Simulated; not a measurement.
Two inputs for As2O3 with an O vacancy

Cell: a cell of As2O3 (space group Fd-3m) built from a COD entry, with all atoms left at the host's positions.

```
CELL_PARAMETERS angstrom
0.00000 5.53672 5.53672
5.53672 0.00000 5.53672
5.53672 5.53672 0.00000
ATOMIC_POSITIONS crystal
As 0.39721 0.39721 0.39721
As 0.44163 0.85279 0.85279
As 0.39721 0.39721 0.80837
As 0.85279 0.44163 0.85279
As 0.80837 0.39721 0.39721
As 0.85279 0.85279 0.85279
As 0.39721 0.80837 0.39721
As 0.85279 0.85279 0.44163
O 0.32740 0.67260 0.32740
O 0.57740 0.92260 0.92260
O 0.67260 0.32740 0.67260
O 0.57740 0.92260 0.57740
O 0.32740 0.32740 0.67260
O 0.92260 0.57740 0.92260
O 0.67260 0.67260 0.32740
O 0.32740 0.67260 0.67260
O 0.57740 0.57740 0.92260
O 0.67260 0.32740 0.32740
O 0.92260 0.92260 0.57740
```

Atoms are numbered from 1 in the order listed; like atoms form one site, named after its first atom.

Reference run. Computed with an electronic-structure code: DFT, PBE, plane waves and PAW, scalar-relativistic, collinear spin, 420 eV cutoff, Γ-centred 3×3×3 k-points, Fermi–Dirac smearing 0.01 eV. Start moments as typed (μB): 0 0 0 0.5 0 0 0 0.5 0 0 0 0 0 0 0 0 0 0 0 by atom.

Question: The input is changed as follows: `scf.occupations`: {method: fermi_dirac, width: 0.01} → {method: gaussian, width: 2.0}; `scf.max_iter`: not typed → 75. What happens to V_zz (10²¹ V/m²) and η?

Answer: 

| site | atom | V_zz reference | η reference | V_zz changed | η changed |
| --- | --- | --- | --- | --- | --- |
| As1 | 1 | -27.9 | 0.01 | -24.9 | 0.05 |
| As2 | 2 | -28.1 | 0.13 | -25.6 | 0.08 |
| As3 | 3 | -28.2 | 0.01 | -25.4 | 0.02 |
| As4 | 4 | 22.2 | 0.95 | 19.63 | 0.74 |
| O9 | 9 | 11.85 | 0.62 | 11.77 | 0.58 |
| O10 | 10 | 11.87 | 0.64 | 11.90 | 0.62 |
| O12 | 12 | 11.68 | 0.66 | 11.53 | 0.66 |
| O16 | 16 | 11.95 | 0.65 | 11.90 | 0.61 |
| O18 | 18 | 12.40 | 0.62 | 12.23 | 0.60 |

The largest change of V_zz is on As1, from -27.9 to -24.9. In per cent, |V_zz| changes by -12 to -9 on As, -1 to 0 on O (all sites that start above 0.5). Where |V_zz| stays above 0.1, η moves most on As4, from 0.95 to 0.74. SCF iterations: 15 and 17. The changed input holds a smearing of electronvolts, so its numbers aren't properties of the crystal.

On the reference run: The defect repeats with the cell of 19 atoms, so it feels its images: sites between two images don't show the values beside a lone defect, and zeros or small values of η there can come from the images' arrangement. As and O carry a gradient in the pure host already, so the values there aren't the defect's effect alone. The cell keeps the host's lattice, where the PBE pressure is 6 GPa. The start moments die out, and the run ends without spin. The neighbours have not yet relaxed around the defect (largest force 1.8 eV/Å), so a real crystal will differ.

Run times: of two timed runs behind this (inputs of 19 atoms), the shorter needed 1.9 min of wall time and the longer 3.2 min, on one thread of Intel Xeon Platinum 8259CL (Skylake/Cascade Lake). Launch command: `dft run input.yaml --threads 1 --pin off --max-ram 3072MiB --backend cpu --events-out ev --progress --plain --runs-dir out`. The machines were shared with other jobs. The program was a development build.
